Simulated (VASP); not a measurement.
Runs of VASP 6.6.1 on GaSe. It takes space group R3m (No. 160, trigonal). The conventional cell has a = 3.774 Å, b = 3.774 Å, c = 26.114 Å, α = 90.00°, β = 90.00°, γ = 120.00°. Ga (site symmetry 3m) has 1 Ga at 2.44 Å and 3 Se at 2.47 Å as nearest neighbours. Around Ga (site symmetry 3m) lie 1 Ga at 2.44 Å and 3 Se at 2.47 Å. Around Se (site symmetry 3m) lie 3 Ga at 2.47 Å. Se (site symmetry 3m) is surrounded by 3 Ga at 2.47 Å. Measurements of this composition are mostly on another form, of space group No. 187.

```tsv
k mesh	smearing	mesh quality	gap on the mesh (eV)	pressure (GPa)	largest force (eV/Å)
6 × 6 × 6	gaussian 0.1 eV	not flagged	1.80	-0.1	0.03
3 × 3 × 3	gaussian 0.02 eV	coarse	(a)	1.1	0.05
9 × 9 × 9	gaussian 0.02 eV	not flagged	1.84	-0.1	0.03
6 × 6 × 6	gaussian 0.02 eV	not flagged	1.80	-0.1	0.03
```

Alike in all rows: task single point; level r2SCAN; potentials or basis VASP PAW PBE potentials, release 64 (Ga_d, Se); no spin polarisation; cell as given; cutoff (eV) 520.

**Question.** Estimate the missing entries.

**Answer.** (a) 2.21.

Caveats: some runs use coarse meshes; the PAW data sets were made with another functional, which shifts forces and pressure a little; an odd mesh through Γ misses points on the zone boundary, where band edges often lie (some runs).

A k mesh can miss the band edges, and the runs leave out spin-orbit coupling on Ga, Se.

Timing: 4 timed runs behind this (r2SCAN single point; inputs of 4 atoms) took 3.4 to 36 min of wall time each, on one MPI rank of Intel Xeon 6975P-C (Granite Rapids). Launch command: `mpirun -np 1 vasp_std > vasp.out`. The hosts were shared, so the times are rough.
